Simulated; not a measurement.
**A plane-wave run on Sr₂YReO₆**

input.yaml

```yaml
crystal:
  lattice:
    - [0.0, 4.119673, 4.119673]
    - [4.119673, 0.0, 4.119673]
    - [4.119673, 4.119673, 0.0]
  atoms:
    - { symbol: Re, position: [0.0, 0.0, 0.0] }
    - { symbol: O, position: [0.75, 0.25, 0.25] }
    - { symbol: O, position: [0.25, 0.75, 0.25] }
    - { symbol: O, position: [0.25, 0.75, 0.75] }
    - { symbol: O, position: [0.75, 0.25, 0.75] }
    - { symbol: O, position: [0.25, 0.25, 0.75] }
    - { symbol: O, position: [0.75, 0.75, 0.25] }
    - { symbol: "Y", position: [0.5, 0.5, 0.5] }
    - { symbol: Sr, position: [0.25, 0.25, 0.25] }
    - { symbol: Sr, position: [0.75, 0.75, 0.75] }
  symmetry: { tolerance: 0.0003 }
kpoints:
  mp_grid: { grid: [7, 7, 7], shift: [0, 0, 0] }
  band_path:
    path:
      - [0.0, 0.0, 0.0]
      - [0.5, 0.0, 0.5]
      - [0.625, 0.25, 0.625]
      - [0.375, 0.375, 0.75]
      - [0.0, 0.0, 0.0]
      - [0.5, 0.5, 0.5]
      - [0.5, 0.25, 0.75]
      - [0.5, 0.0, 0.5]
    npoints: 8
magnetization:
  spin_polarized: false
scf:
  occupations: { method: fermi_dirac }
  lower_state_search: "off"
  max_iter: 200
hamiltonian:
  pseudopotentials: { kind: paw }
  xc: pbe
basis:
  ecutwfc: 420
  fft_grid_basis: typed
output:
  forces: true
  stress: true
  eigenvalues: true
  bader: true
  populations: true
  elf: true
  write_potential: true
  volumetric_format: npy
  dos:
    e_range: [-12, 8]
    de: 0.05
    projected: { site_lists: { O: [O], Re: [Re], Sr: [Sr], "Y": ["Y"] } }
checkpoint:
  read: saved_state
```

The run starts from an earlier solution of this cell. 

Parts of the output:

```
Pseudopotentials: kind: paw
Pseudopotential: Re, paw, valence charge 15, recommended cutoff 420 eV (normal), Re.paw
Pseudopotential: O, paw, valence charge 6, recommended cutoff 420 eV (normal), O.paw
Pseudopotential: Y, paw, valence charge 11, recommended cutoff 420 eV (normal), Y.paw
Pseudopotential: Sr, paw, valence charge 10, recommended cutoff 420 eV (normal), Sr.paw
Functional definition: PBE
  exchange = pbe_x(kappa = kappa, mu = beta*pi^2/3)
  correlation = pbe_c(beta = beta)
Crystal: 10 atoms, lattice volume = 139.836 Å³
Basis set: ecut = 420 eV, 2733 PW (Γ), exchange–correlation on 80×80×80 points (8 copies of the dense FFT grid, shifted against one another)
Bands: 51, of which v1, the nominal top of the filled ones, is band 41 counted from 1 (40 counted from 0)
Symmetry: 48 space group operations
Space group: Fm-3m (ITA 225), of the structure as read, at distance tolerance 1.6e-3 Å
k-points: 20 of 343
Initial density: read from a saved state, or passed on in memory by an earlier SCF of this step, an earlier step, the calling program or the single point that the run made first
Functional: x = pbe(κ = 0.804, μ = 0.2195), c = pbe(β = 0.0667)
SCF iter   1: F=—  Δρ=3.85e-4  dr2=7.05e-5
SCF iter   2: F=—  Δρ=1.98e-4  dr2=1.90e-5
SCF iter   3: F=—  Δρ=2.47e-5  dr2=6.40e-7
SCF iter   4: F=-25219.2748 eV  Δρ=8.18e-6  dr2=4.87e-8
SCF iter   5: F=-25219.2748 eV  Δρ=1.40e-6  dr2=3.63e-9
SCF iter   6: F=-25219.2748 eV  Δρ=3.86e-7  dr2=3.89e-10
Free energy (F): -25219.2748 eV
Harris-Foulkes:  -25219.2748 eV  (|F-HF|=1.35e-10)
Internal energy: -25219.0929 eV  (E = F + TS)
E sigma→0 (E₀):  -25219.1839 eV
Entropy (-TS):   -0.1818 eV (-18.184 meV/atom)
Fermi energy:    11.3320 eV
--- Per-component energies (eV) ---
  E_band       = -423.3402
  E_kinetic    = 2390.1515
  E_local      = -5056.8008  (includes V_loc(G=0)·N_el)
  E_nonlocal   = 790.0230
  E_hartree    = 1670.2106
  E_xc         = -1370.2001
  E_vxc        = -1396.7990  (∫ρ·V_xc dr)
  E_paw        = -17820.7163  (= ΣΔE_a)
  E_vpaw       = -490.3511  (= ΣTr[D̂ρ^β])
  E_aug_tail   = 0.0147  (compensation charges beyond the density's cutoff)
  E_ewald      = -5821.7756
  E_smearing   = -0.1818  (= −TS)
--- Forces (eV/Å), atoms counted from 1 ---
  atom   1  Re     0.0000     0.0000     0.0000
  atom   2  O     -4.6148     0.0000     0.0000
  atom   3  O      0.0000    -4.6148     0.0000
  atom   4  O      4.6148     0.0000     0.0000
  atom   5  O      0.0000     4.6148     0.0000
  atom   6  O      0.0000     0.0000    -4.6148
  atom   7  O      0.0000     0.0000     4.6148
  atom   8  Y      0.0000     0.0000     0.0000
  atom   9  Sr     0.0000     0.0000     0.0000
  atom  10  Sr     0.0000     0.0000     0.0000
--- Stress (GPa, compression-positive) ---
        2.8117       0.0000       0.0000
        0.0000       2.8117       0.0000
        0.0000       0.0000       2.8117
  P = ⅓ Tr σ = 2.8117 GPa (28.117 kbar)
--- Löwdin populations: 10 sites ---
  site symbol       q [e]
     0     Re     13.5441
     1      O      6.8119
     2      O      6.8119
     3      O      6.8119
     4      O      6.8119
     5      O      6.8119
     6      O      6.8119
     7      Y     10.4320
     8     Sr      8.2446
     9     Sr      8.2446
  spilling = 0.0081 (of n_electrons = 82.0000)
--- Bader charges: 10 sites ---
  site symbol  charge [e]  shift [e]
     0     Re      2.2332     0.0022
     1      O     -1.2562     0.0002
     2      O     -1.2562     0.0002
     3      O     -1.2562     0.0002
     4      O     -1.2562     0.0002
     5      O     -1.2562     0.0002
     6      O     -1.2562     0.0002
     7      Y      2.0812     0.0010
     8     Sr      1.6114     0.0000
     9     Sr      1.6113     0.0000
```

Origin: a database entry at a rescaled volume. Caveats: many states at the Fermi level without spin polarisation, so a magnetic state may lie lower; forces this large suggest misplaced atoms in the database entry; atoms or cell far from equilibrium.

Timing: the run behind this (10 atoms in its input) needed 80 s of wall time on one thread (processor not recorded). The program was a development build.
